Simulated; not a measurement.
## Structure relaxation of Bi2Te2Se

All numbers below come from an electronic-structure code, DFT PBE, scalar-relativistic, plane waves, PAW. Cutoff 420 eV, Γ-centred k mesh, Gaussian smearing, no spin polarisation in the final step.

This is the end of a relaxation of cell and atoms.

```
Bi Te Se
1.0
     2.17521    1.25586   10.63711
    -2.17521    1.25586   10.63711
     0.00000   -2.51172   10.63711
Bi Te Se
2 2 1
Direct
  0.60824 0.60824 0.60824
  0.39176 0.39176 0.39176
  0.21960 0.21960 0.21960
  0.78040 0.78040 0.78040
  0.00000 0.00000 0.00000
```

Energies over the elements count from the elements' standard structures at the same level, with no empirical corrections.

(1) What space group does it have?

(2) What is its formation energy per atom?

(3) Is it a metal?

Answers

(1) R-3m (No. 166). Conventional cell: a = 4.350 Å, c = 31.911 Å. Around Bi lie 3 Te at 3.07 Å and 3 Se at 3.13 Å; Te has 3 Bi at 3.07 Å; Se is coordinated by 6 Bi at 3.13 Å.

(2) -0.306 eV/atom.

(3) No, the gap on the 12×12×12 mesh is 0.47 eV.

The final run used a 12×12×12 mesh on its 5-atom cell and 0.02 eV smearing. No dispersion correction is applied, so the spacing between layers, chains or molecules is poorly fixed, and with it the volume and density. Spin–orbit coupling is left out.

Cost: 2 runs of about 8.4 core-minutes in all, on Arm Neoverse V1 (shared hosts).